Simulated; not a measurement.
# A series in volume scale on CdTe

All results are calculated. Periodic Kohn-Sham DFT of a crystal at fixed atoms, scaled to volume_scale times the given cell; pressure positive in compression, energy less spherical unpolarised free atoms, largest_vzz the field gradient of largest size among the nuclei.

The cell before it is scaled or strained (space group P6_3mc, No. 186):
```
cell vectors (Å)
   4.6333     0.0000     0.0000
  -2.3166     4.0125     0.0000
   0.0000     0.0000     7.6024
atoms (fractions of the cell vectors)
Cd  0.33333  0.66667  0.00036
Cd  0.66667  0.33333  0.50036
Te  0.33333  0.66667  0.37464
Te  0.66667  0.33333  0.87464
```

Settings of every row: method frozen-core PAW; functional PBE; relativity scalar; k mesh 8x8x4; filling fermi-dirac; smearing width 0.01 eV; wave cutoff 420 eV; paw set soft_2.

Atom start moment: 0 on all atoms.

Limits: field gradient without spin-orbit coupling on heavy atoms; no spin-orbit coupling on heavy atoms; the cell comes from a prototype or a list of computed structures and needn't be the stable phase.

| row | volume scale | V (Å³/atom) | pressure (GPa) | largest V_zz (1e21 V/m^2) |
| --- | --- | --- | --- | --- |
| 1 | 0.94 | 33.214 | 3.788 | 0.907 |
| 2 | 0.96 | 33.921 | 2.741 | 0.877 |
| 3 | 0.98 | 34.628 | 1.805 | 0.846 |
| 4 | 0.99 | 34.981 | 1.375 | 0.835 |
| 5 | 1 | 35.334 | 0.969 | 0.82 |
| 6 | 1.01 | 35.688 | 0.585 | 0.806 |
| 7 | 1.02 | 36.041 | 0.222 | 0.793 |
| 8 | 1.04 | 36.748 | ? | ? |
| 9 | 1.06 | 37.454 | -1.042 | 0.741 |

Question: what pressure and largest V_zz should row 8 give?

Worked fit of pressure. Take u = (V_r/V)^(2/3) − 1 with V_r = 35.157 Å³ an atom, which is twice the finite (Eulerian) strain; such expansions in the strain, on which the Birch-Murnaghan equation of state is built, carry the rest volume and the bulk modulus. The shown rows have u = 0.03863, 0.02415, 0.01016, 0.00335, -0.00334, -0.00994, -0.01642, -0.04132. Least squares give pressure = 1.1701 + 60.64 × u + 178.51 × u² + 158 × u³ GPa; a parabola predicts inner rows, each left out in turn, worse (root mean square 0.0025 against 0.00041 GPa). The rows lie off it by 0.000, 0.000, 0.000, 0.000, -0.001, 0.000, 0.000, 0.000. The pressure vanishes at u = -0.0205, or V = 36.27 Å³ an atom, and there the bulk modulus at fixed shape and fractions is B = −V dP/dV = (2/3)(1 + u) dP/du = 34.9 GPa. Letting shape and atoms relax would as a rule lower it, by much in layered, chain or molecular crystals. The withheld row has u = -0.02908, so the fit gives 1.1701 + 60.64 × (-0.02908) + 178.51 × (-0.02908)² + 158 × (-0.02908)³ = -0.446 GPa.

The calculation gave -0.446 GPa. The fit meets it to the printed digit.

Worked fit of largest V_zz. Take t = volume scale − 0.99. The shown rows have t = -0.05, -0.03, -0.01, 0, 0.01, 0.02, 0.03, 0.07. Their means are 0.005 and 0.8281 1e21 V/m^2; the sums about the means are S_tt = 0.0096 and S_ty = -0.01327, whose ratio is the slope. Least squares give largest V_zz = 0.835 − 1.382 × t 1e21 V/m^2. The rows lie off it by 0.003, 0.001, -0.003, 0.000, -0.001, -0.001, -0.001, 0.003. The withheld row has t = 0.05, so the fit gives 0.835 − 1.382 × (0.05) = 0.766 1e21 V/m^2.

The calculation gave 0.767 1e21 V/m^2. The fit lies 0.001 1e21 V/m^2 (0.6 % of the column's range) below it, one unit of the last digit.

Run times: 9 timed runs behind this (inputs of 4 atoms) took 9 to 64 s of wall time each (median 18 s), on one thread of various Arm Neoverse and Intel Xeon processors. Launch command: `dft run input.yaml --threads 1 --pin off --max-ram 4096MiB --backend cpu --events-out ev --progress --plain --runs-dir out`. The hosts were shared, so the times are rough. The program was a development build.
